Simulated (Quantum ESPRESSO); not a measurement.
# ScGa3 (Pm-3m) in Quantum ESPRESSO: further runs

Aim: see how the results for ScGa3 move with the level of theory and the settings. Levels: LDA, PBEsol. Tasks: band structure.

Everything below comes from runs of Quantum ESPRESSO 7.5. Logs are shortened: lines on timing, memory, paths and dates and some standing lists are left out, and cuts for length are marked.

## 1. The crystal as given

It takes space group Pm-3m (No. 221, cubic). Conventional cell: a = 4.095 Å, b = 4.095 Å, c = 4.095 Å, α = 90.00°, β = 90.00°, γ = 90.00°. Ga (site symmetry 4/mmm) has 8 Ga at 2.90 Å and 4 Sc at 2.90 Å as nearest neighbours. Sc (site symmetry m-3m) has 12 Ga at 2.90 Å as nearest neighbours.

## 2. Band structure, LDA, spin-orbit coupling, no magnetisation

pw.in

```
&CONTROL
  calculation = 'scf'
  prefix = 'pwscf'
  outdir = './tmp'
  pseudo_dir = './pseudo'
  tprnfor = .true.
  tstress = .true.
  disk_io = 'low'
/
&SYSTEM
  ibrav = 0
  nat = 4
  ntyp = 2
  ecutwfc = 80
  nbnd = 68
  input_dft = 'pz'
  occupations = 'smearing'
  smearing = 'fd'
  degauss = 0.00367493
  noncolin = .true.
  lspinorb = .true.
/
&ELECTRONS
  conv_thr = 8d-10
  electron_maxstep = 120
  mixing_beta = 0.5
/
ATOMIC_SPECIES
Ga    69.7230 Ga.upf
Sc    44.9559 Sc.upf
CELL_PARAMETERS angstrom
   4.0950000000    0.0000000000    0.0000000000
   0.0000000000    4.0950000000    0.0000000000
   0.0000000000    0.0000000000    4.0950000000
ATOMIC_POSITIONS crystal
Ga     0.5000000000    0.5000000000    0.0000000000
Ga     0.5000000000    0.0000000000    0.5000000000
Ga     0.0000000000    0.5000000000    0.5000000000
Sc     0.0000000000    0.0000000000    0.0000000000
K_POINTS automatic
7 7 7 0 0 0
```

bands.in

```
&CONTROL
  calculation = 'bands'
  prefix = 'pwscf'
  outdir = './tmp'
  pseudo_dir = './pseudo'
  disk_io = 'low'
  verbosity = 'high'
/
&SYSTEM
  ibrav = 0
  nat = 4
  ntyp = 2
  ecutwfc = 80
  nbnd = 68
  input_dft = 'pz'
  occupations = 'smearing'
  smearing = 'fd'
  degauss = 0.00367493
  noncolin = .true.
  lspinorb = .true.
/
&ELECTRONS
  conv_thr = 1d-08
  electron_maxstep = 120
  mixing_beta = 0.5
  diago_full_acc = .true.
/
ATOMIC_SPECIES
Ga    69.7230 Ga.upf
Sc    44.9559 Sc.upf
CELL_PARAMETERS angstrom
   4.0950000000    0.0000000000    0.0000000000
   0.0000000000    4.0950000000    0.0000000000
   0.0000000000    0.0000000000    4.0950000000
ATOMIC_POSITIONS crystal
Ga     0.5000000000    0.5000000000    0.0000000000
Ga     0.5000000000    0.0000000000    0.5000000000
Ga     0.0000000000    0.5000000000    0.5000000000
Sc     0.0000000000    0.0000000000    0.0000000000
K_POINTS crystal
60
 0.0000000000  0.0000000000  0.0000000000 1
 0.0000000000  0.0714285714  0.0000000000 1
 0.0000000000  0.1428571429  0.0000000000 1
 0.0000000000  0.2142857143  0.0000000000 1
 0.0000000000  0.2857142857  0.0000000000 1
 0.0000000000  0.3571428571  0.0000000000 1
 0.0000000000  0.4285714286  0.0000000000 1
 0.0000000000  0.5000000000  0.0000000000 1
 0.0714285714  0.5000000000  0.0000000000 1
 0.1428571429  0.5000000000  0.0000000000 1
 0.2142857143  0.5000000000  0.0000000000 1
 0.2857142857  0.5000000000  0.0000000000 1
 0.3571428571  0.5000000000  0.0000000000 1
 0.4285714286  0.5000000000  0.0000000000 1
 0.5000000000  0.5000000000  0.0000000000 1
 0.4545454545  0.4545454545  0.0000000000 1
 0.4090909091  0.4090909091  0.0000000000 1
 0.3636363636  0.3636363636  0.0000000000 1
 0.3181818182  0.3181818182  0.0000000000 1
 0.2727272727  0.2727272727  0.0000000000 1
 0.2272727273  0.2272727273  0.0000000000 1
 0.1818181818  0.1818181818  0.0000000000 1
 0.1363636364  0.1363636364  0.0000000000 1
 0.0909090909  0.0909090909  0.0000000000 1
 0.0454545455  0.0454545455  0.0000000000 1
 0.0000000000  0.0000000000  0.0000000000 1
 0.0357142857  0.0357142857  0.0357142857 1
 0.0714285714  0.0714285714  0.0714285714 1
 0.1071428571  0.1071428571  0.1071428571 1
 0.1428571429  0.1428571429  0.1428571429 1
 0.1785714286  0.1785714286  0.1785714286 1
 0.2142857143  0.2142857143  0.2142857143 1
 0.2500000000  0.2500000000  0.2500000000 1
 0.2857142857  0.2857142857  0.2857142857 1
 0.3214285714  0.3214285714  0.3214285714 1
 0.3571428571  0.3571428571  0.3571428571 1
 0.3928571429  0.3928571429  0.3928571429 1
 0.4285714286  0.4285714286  0.4285714286 1
 0.4642857143  0.4642857143  0.4642857143 1
 0.5000000000  0.5000000000  0.5000000000 1
 0.4545454545  0.5000000000  0.4545454545 1
 0.4090909091  0.5000000000  0.4090909091 1
 0.3636363636  0.5000000000  0.3636363636 1
 0.3181818182  0.5000000000  0.3181818182 1
 0.2727272727  0.5000000000  0.2727272727 1
 0.2272727273  0.5000000000  0.2272727273 1
 0.1818181818  0.5000000000  0.1818181818 1
 0.1363636364  0.5000000000  0.1363636364 1
 0.0909090909  0.5000000000  0.0909090909 1
 0.0454545455  0.5000000000  0.0454545455 1
 0.0000000000  0.5000000000  0.0000000000 1
 0.5000000000  0.5000000000  0.0000000000 1
 0.5000000000  0.5000000000  0.0625000000 1
 0.5000000000  0.5000000000  0.1250000000 1
 0.5000000000  0.5000000000  0.1875000000 1
 0.5000000000  0.5000000000  0.2500000000 1
 0.5000000000  0.5000000000  0.3125000000 1
 0.5000000000  0.5000000000  0.3750000000 1
 0.5000000000  0.5000000000  0.4375000000 1
 0.5000000000  0.5000000000  0.5000000000 1
```

Potentials or basis: PseudoDojo 0.4 FR PBE standard.

Command:

```sh
OMP_NUM_THREADS=1 pw.x -in pw.in > pw.out
OMP_NUM_THREADS=1 pw.x -in bands.in > bands.out
```

pw.out:

```text
This program is part of the open-source Quantum ESPRESSO suite
     for quantum simulation of materials; please cite
         "P. Giannozzi et al., J. Phys.:Condens. Matter 21 395502 (2009);
         "P. Giannozzi et al., J. Phys.:Condens. Matter 29 465901 (2017);
         "P. Giannozzi et al., J. Chem. Phys. 152 154105 (2020);
     in publications or presentations arising from this work. More details at

     IMPORTANT: XC functional enforced from input :
     Exchange-correlation= PZ
                           (   1   1   0   0   0   0   0)
     Any further DFT definition will be discarded
     Please, verify this is what you really want

     Message from routine setup:
     using ibrav=0 with symmetry is DISCOURAGED, use correct ibrav instead

     G-vector sticks info
     --------------------
     sticks:   dense  smooth     PW     G-vecs:    dense   smooth      PW
     Sum        1533    1533    437                44713    44713    6859

     Using Slab Decomposition

     bravais-lattice index     =            0
     lattice parameter (alat)  =       7.7384  a.u.
     unit-cell volume          =     463.4024 (a.u.)^3
     number of atoms/cell      =            4
     number of atomic types    =            2
     number of electrons       =        50.00
     number of Kohn-Sham states=           68
     kinetic-energy cutoff     =      80.0000  Ry
     charge density cutoff     =     320.0000  Ry
     scf convergence threshold =      8.0E-10
     mixing beta               =       0.5000
     number of iterations used =            8  plain     mixing
     Exchange-correlation= PZ
                           (   1   1   0   0   0   0   0)
     Non magnetic calculation with spin-orbit

     celldm(1)=   7.738428  celldm(2)=   0.000000  celldm(3)=   0.000000
     celldm(4)=   0.000000  celldm(5)=   0.000000  celldm(6)=   0.000000

     crystal axes: (cart. coord. in units of alat)
               a(1) = (   1.000000   0.000000   0.000000 )
               a(2) = (   0.000000   1.000000   0.000000 )
               a(3) = (   0.000000   0.000000   1.000000 )

     reciprocal axes: (cart. coord. in units 2 pi/alat)
               b(1) = (  1.000000  0.000000  0.000000 )
               b(2) = (  0.000000  1.000000  0.000000 )
               b(3) = (  0.000000  0.000000  1.000000 )

     PseudoPot. # 1 for Ga read from file:
     Ga.upf
     Pseudo is Norm-conserving + core correction, Zval = 13.0
     Generated using ONCVPSP code by D. R. Hamann
     Using radial grid of 1926 points, 10 beta functions with:
                l(1) =   0
                l(2) =   0
                l(3) =   1
                l(4) =   1
                l(5) =   1
[... 31 lines left out ...]
         1        Ga     tau(   1) = (   0.5000000   0.5000000   0.0000000  )
         2        Ga     tau(   2) = (   0.5000000   0.0000000   0.5000000  )
         3        Ga     tau(   3) = (   0.0000000   0.5000000   0.5000000  )
         4        Sc     tau(   4) = (   0.0000000   0.0000000   0.0000000  )

     number of k points=    20  Fermi-Dirac smearing, width (Ry)=  0.0037
                       cart. coord. in units 2pi/alat
        k(    1) = (   0.0000000   0.0000000   0.0000000), wk =   0.0029155
        k(    2) = (   0.0000000   0.0000000   0.1428571), wk =   0.0174927
        k(    3) = (   0.0000000   0.0000000   0.2857143), wk =   0.0174927
        k(    4) = (   0.0000000   0.0000000   0.4285714), wk =   0.0174927
        k(    5) = (   0.0000000   0.1428571   0.1428571), wk =   0.0349854
        k(    6) = (   0.0000000   0.1428571   0.2857143), wk =   0.0699708
[... 12 lines left out ...]
        k(   19) = (   0.2857143   0.4285714   0.4285714), wk =   0.0699708
        k(   20) = (   0.4285714   0.4285714   0.4285714), wk =   0.0233236

     Dense  grid:    44713 G-vectors     FFT dimensions: (  45,  45,  45)

     Initial potential from superposition of free atoms

     starting charge      49.9893, renormalised to      50.0000
     Starting wfcs are   74 randomized atomic wfcs

     Self-consistent Calculation

     iteration #  1     ecut=    80.00 Ry     beta= 0.50
     Davidson diagonalization with overlap
     ethr =  1.00E-02,  avg # of iterations =  4.2

     Threshold (ethr) on eigenvalues was too large:
     Diagonalizing with lowered threshold

     Davidson diagonalization with overlap
     ethr =  1.99E-04,  avg # of iterations =  3.2

     total energy              =    -553.45670183 Ry
     estimated scf accuracy    <       0.10986266 Ry
[... 19 lines left out ...]
     total energy              =    -553.47669472 Ry
     estimated scf accuracy    <       0.00022855 Ry

     iteration #  5     ecut=    80.00 Ry     beta= 0.50
     Davidson diagonalization with overlap
     c_bands:  2 eigenvalues not converged
     ethr =  4.57E-07,  avg # of iterations =  6.2

     total energy              =    -553.47674047 Ry
     estimated scf accuracy    <       0.00005129 Ry

     iteration #  6     ecut=    80.00 Ry     beta= 0.50
     Davidson diagonalization with overlap
     ethr =  1.03E-07,  avg # of iterations =  1.6
[... 25 lines left out ...]
     iteration # 10     ecut=    80.00 Ry     beta= 0.50
     Davidson diagonalization with overlap
     ethr =  1.83E-11,  avg # of iterations =  2.0

     End of self-consistent calculation

          k = 0.0000 0.0000 0.0000 (  5575 PWs)   bands (ev):

   -36.6669 -36.6669 -15.7412 -15.7412 -15.2409 -15.2409 -15.2409 -15.2409
    -2.4751  -2.4751  -2.4751  -2.4751  -2.4723  -2.4723  -2.4707  -2.4707
    -2.4036  -2.4036  -2.4036  -2.4036  -2.0080  -2.0080  -2.0080  -2.0080
    -1.9774  -1.9774  -1.9113  -1.9113  -1.9113  -1.9113  -1.8700  -1.8700
    -1.7945  -1.7945  -1.7424  -1.7424  -1.7424  -1.7424   1.5171   1.5171
     9.2117   9.2117   9.2117   9.2117  10.5473  10.5473  10.5473  10.5473
    10.5969  10.5969  14.2067  14.2067  14.2067  14.2067  14.2187  14.2187
    15.6392  15.6392  15.8463  15.8463  15.8463  15.8463  17.3448  17.3448
    17.3448  17.3448  17.4786  17.4786
[... 219 lines left out ...]
   -36.6635 -36.6635 -15.7617 -15.7617 -15.2635 -15.2635 -15.2631 -15.2631
    -2.4362  -2.4362  -2.4332  -2.4332  -2.4090  -2.4090  -2.4079  -2.4079
    -2.4010  -2.4010  -2.3941  -2.3941  -2.0268  -2.0268  -2.0115  -2.0115
    -1.9332  -1.9332  -1.9306  -1.9306  -1.9190  -1.9190  -1.9140  -1.9140
    -1.8667  -1.8667  -1.7836  -1.7836  -1.7778  -1.7778   5.9297   5.9297
     6.7617   6.7617   6.7664   6.7664   8.5961   8.5961   9.6380   9.6380
     9.6596   9.6596   9.7469   9.7469  14.9798  14.9798  14.9800  14.9800
    15.1745  15.1745  16.0442  16.0442  16.0553  16.0553  16.2567  16.2567
    21.8718  21.8719  21.8787  21.8787

     the Fermi energy is    12.4107 ev

!    total energy              =    -553.47674564 Ry
     estimated scf accuracy    <          3.9E-10 Ry
     smearing contrib. (-TS)   =      -0.00177963 Ry
     internal energy E=F+TS    =    -553.47496601 Ry

     The total energy is F=E-TS. E is the sum of the following terms:
     one-electron contribution =    -173.00705918 Ry
     hartree contribution      =     130.10726825 Ry
     xc contribution           =    -139.40121755 Ry
     ewald contribution        =    -371.17395754 Ry

     convergence has been achieved in  10 iterations

     Forces acting on atoms (cartesian axes, Ry/au):

     atom    1 type  1   force =     0.00000000    0.00000000    0.00000000
     atom    2 type  1   force =     0.00000000    0.00000000    0.00000000
     atom    3 type  1   force =     0.00000000    0.00000000    0.00000000
     atom    4 type  2   force =     0.00000000    0.00000000    0.00000000

     Total force =     0.000000     Total SCF correction =     0.000000

     Computing stress (Cartesian axis) and pressure

          total   stress  (Ry/bohr**3)                   (kbar)     P=      -54.65
  -0.00037148   0.00000000   0.00000000          -54.65        0.00        0.00
   0.00000000  -0.00037148   0.00000000            0.00      -54.65        0.00
   0.00000000   0.00000000  -0.00037148            0.00        0.00      -54.65

=------------------------------------------------------------------------------=
   JOB DONE.
=------------------------------------------------------------------------------=
```

Wall time 11 min (1 thread of AMD EPYC 7B13 (Zen 3), shared host); peak memory 0.79 GiB.

Results:

```
Free energy            : -7530.4348 eV
Pressure               : -5.5 GPa
Band gap on the k mesh : none (metal or under the smearing width)
```

Levels at the corners of the path, in eV from the Fermi level:
| point | band 47 | band 48 | band 49 | band 50 | band 51 | band 52 | band 53 | band 54 |
| --- | --- | --- | --- | --- | --- | --- | --- | --- |
| Γ | -1.86 | -1.86 | -1.81 | -1.81 | 1.80 | 1.80 | 1.80 | 1.80 |
| X | -1.41 | -1.41 | -1.10 | -1.10 | 1.50 | 1.50 | 1.63 | 1.63 |
| M | -0.37 | -0.37 | -0.37 | -0.37 | 1.44 | 1.44 | 2.14 | 2.14 |
| Γ | -1.86 | -1.86 | -1.81 | -1.81 | 1.80 | 1.80 | 1.80 | 1.80 |
| R | -2.95 | -2.95 | -2.95 | -2.95 | -2.91 | -2.91 | 2.40 | 2.40 |
| X | -1.41 | -1.41 | -1.10 | -1.10 | 1.50 | 1.50 | 1.63 | 1.63 |
| M | -0.37 | -0.37 | -0.37 | -0.37 | 1.44 | 1.44 | 2.14 | 2.14 |
| R | -2.95 | -2.95 | -2.95 | -2.95 | -2.91 | -2.91 | 2.40 | 2.40 |

Caveat: the potentials were made for another functional, which shifts forces and pressure.

## 3. Band structure, PBEsol

pw.in

```
&CONTROL
  calculation = 'scf'
  prefix = 'pwscf'
  outdir = './tmp'
  pseudo_dir = './pseudo'
  tprnfor = .true.
  tstress = .true.
  disk_io = 'low'
/
&SYSTEM
  ibrav = 0
  A = 4.095
  nat = 4
  ntyp = 2
  ecutwfc = 80
  nbnd = 34
  occupations = 'smearing'
  smearing = 'fd'
  degauss = 0.00367493
/
&ELECTRONS
  conv_thr = 8d-10
  electron_maxstep = 120
  mixing_beta = 0.5
/
ATOMIC_SPECIES
Ga    69.7230 Ga.upf
Sc    44.9559 Sc.upf
CELL_PARAMETERS alat
   1.0000000000    0.0000000000    0.0000000000
   0.0000000000    1.0000000000    0.0000000000
   0.0000000000    0.0000000000    1.0000000000
ATOMIC_POSITIONS alat
Ga     0.5000000000    0.5000000000    0.0000000000
Ga     0.5000000000    0.0000000000    0.5000000000
Ga     0.0000000000    0.5000000000    0.5000000000
Sc     0.0000000000    0.0000000000    0.0000000000
K_POINTS automatic
7 7 7 0 0 0
```

bands.in, as its differences from that of step 2:

```diff
@@ -10,2 +10,3 @@
   ibrav = 0
+  A = 4.095
   nat = 4
@@ -13,4 +14,3 @@
   ecutwfc = 80
-  nbnd = 68
-  input_dft = 'pz'
+  nbnd = 34
   occupations = 'smearing'
@@ -18,4 +18,2 @@
   degauss = 0.00367493
-  noncolin = .true.
-  lspinorb = .true.
 /
@@ -30,7 +28,7 @@
 Sc    44.9559 Sc.upf
-CELL_PARAMETERS angstrom
-   4.0950000000    0.0000000000    0.0000000000
-   0.0000000000    4.0950000000    0.0000000000
-   0.0000000000    0.0000000000    4.0950000000
-ATOMIC_POSITIONS crystal
+CELL_PARAMETERS alat
+   1.0000000000    0.0000000000    0.0000000000
+   0.0000000000    1.0000000000    0.0000000000
+   0.0000000000    0.0000000000    1.0000000000
+ATOMIC_POSITIONS alat
 Ga     0.5000000000    0.5000000000    0.0000000000
```

Potentials or basis: PseudoDojo 0.4.1 SR PBEsol standard.

Command:

```sh
OMP_NUM_THREADS=1 pw.x -in pw.in > pw.out
OMP_NUM_THREADS=1 pw.x -in bands.in > bands.out
```

pw.out:

```text
This program is part of the open-source Quantum ESPRESSO suite
     for quantum simulation of materials; please cite
         "P. Giannozzi et al., J. Phys.:Condens. Matter 21 395502 (2009);
         "P. Giannozzi et al., J. Phys.:Condens. Matter 29 465901 (2017);
         "P. Giannozzi et al., J. Chem. Phys. 152 154105 (2020);
     in publications or presentations arising from this work. More details at

     Message from routine setup:
     using ibrav=0 with symmetry is DISCOURAGED, use correct ibrav instead

     G-vector sticks info
     --------------------
     sticks:   dense  smooth     PW     G-vecs:    dense   smooth      PW
     Sum        1533    1533    437                44713    44713    6859

     Using Slab Decomposition

     bravais-lattice index     =            0
     lattice parameter (alat)  =       7.7384  a.u.
     unit-cell volume          =     463.4024 (a.u.)^3
     number of atoms/cell      =            4
     number of atomic types    =            2
     number of electrons       =        50.00
     number of Kohn-Sham states=           34
[... 315 lines left out ...]
    -1.9674  -1.9674  -1.9512   6.1750   7.0457   7.0457   8.7376   9.7978
     9.7978   9.9126  15.2052  15.2052  15.3298  16.2927  16.2927  16.4849
    22.2146  22.2146

     the Fermi energy is    12.6407 ev

!    total energy              =    -554.92040019 Ry
     estimated scf accuracy    <          2.1E-10 Ry
     smearing contrib. (-TS)   =      -0.00192092 Ry
     internal energy E=F+TS    =    -554.91847927 Ry

     The total energy is F=E-TS. E is the sum of the following terms:
     one-electron contribution =    -174.35596211 Ry
     hartree contribution      =     131.08479052 Ry
     xc contribution           =    -140.47335014 Ry
     ewald contribution        =    -371.17395754 Ry

     convergence has been achieved in   9 iterations

     Forces acting on atoms (cartesian axes, Ry/au):

     atom    1 type  1   force =     0.00000000    0.00000000    0.00000000
     atom    2 type  1   force =     0.00000000    0.00000000    0.00000000
     atom    3 type  1   force =     0.00000000    0.00000000    0.00000000
     atom    4 type  2   force =     0.00000000    0.00000000    0.00000000

     Total force =     0.000000     Total SCF correction =     0.000000

     Computing stress (Cartesian axis) and pressure

          total   stress  (Ry/bohr**3)                   (kbar)     P=      -25.39
  -0.00017262   0.00000000   0.00000000          -25.39        0.00        0.00
   0.00000000  -0.00017262   0.00000000            0.00      -25.39        0.00
   0.00000000   0.00000000  -0.00017262            0.00        0.00      -25.39

=------------------------------------------------------------------------------=
   JOB DONE.
=------------------------------------------------------------------------------=
```

Wall time 1.9 min (1 thread of AMD EPYC 7B13 (Zen 3), shared host); peak memory 0.22 GiB.

Results:

```yaml
Free_energy: -7550.0767 eV
Pressure: -2.5 GPa
Band_gap_on_the_k_mesh: none (metal or under the smearing width)
```

Levels at the corners of the path, in eV from the Fermi level:
```tsv
point	band 23	band 24	band 25	band 26	band 27	band 28
Γ	-1.91	-1.91	-1.91	1.76	1.76	1.76
X	-1.62	-1.21	-1.16	1.50	1.50	1.87
M	-4.33	-0.40	-0.40	1.41	2.06	2.29
Γ	-1.91	-1.91	-1.91	1.76	1.76	1.76
R	-4.46	-3.03	-3.03	-3.03	2.33	2.55
X	-1.62	-1.21	-1.16	1.50	1.50	1.87
M	-4.33	-0.40	-0.40	1.41	2.06	2.29
R	-4.46	-3.03	-3.03	-3.03	2.33	2.55
```
